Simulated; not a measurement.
## MnAu: the effect of functional

Crystal: MnAu.

```xyz
2
Lattice="3.2513 0.0000 0.0000 0.0000 3.2513 0.0000 0.0000 0.0000 3.3748" Properties=species:S:1:pos:R:3 pbc="T T T"
Au    0.0000    0.0000    0.0000
Mn    1.6256    1.6256    1.6874
```

The cell comes from a database or a generator and needn't be the stable form of this composition.

The cell isn't the ideal one: volume scaled by 1.06.

Alike in all runs:

```yaml
Program: an electronic-structure code
Task: single point
Potentials_or_basis: built-in PAW
k_mesh: 8 × 8 × 8
Occupations: fermi-dirac, width 0.05 eV
Spin: collinear spin, ferromagnetic start
Starting_moments: "[0.0, 4.0] μB"
```

```csv
functional,cutoff,pressure (GPa),moment (μB)
LDA,420 eV (not typed: the program's choice for these potentials),-16.8,4.16
PBEsol,420 eV (not typed: the program's choice for these potentials),?,?
r2SCAN,500 eV (not typed: the program's choice for these potentials),-7.4,4.41
```

**Question.** What does the run with functional PBEsol give?

**Answer.** Pressure -12.3 GPa; moment 4.24 μB.

Caveats: the PAW data sets come from PBE, with cores solved anew for the run's functional, which leaves a small shift of forces and pressure; the magnetic or orbital state may not be the lowest (some runs).

Runs at the PBE level aren't shown here.

Wall times with 2 atoms in the input: PBEsol single point, 15 s; LDA single point, 16 s; r2SCAN single point, 35 s. They ran on 2 threads of Intel Xeon at 2.5 GHz (Skylake/Cascade Lake). Each time covers all that its run computed. The hosts were shared with other jobs. The program was a development build.
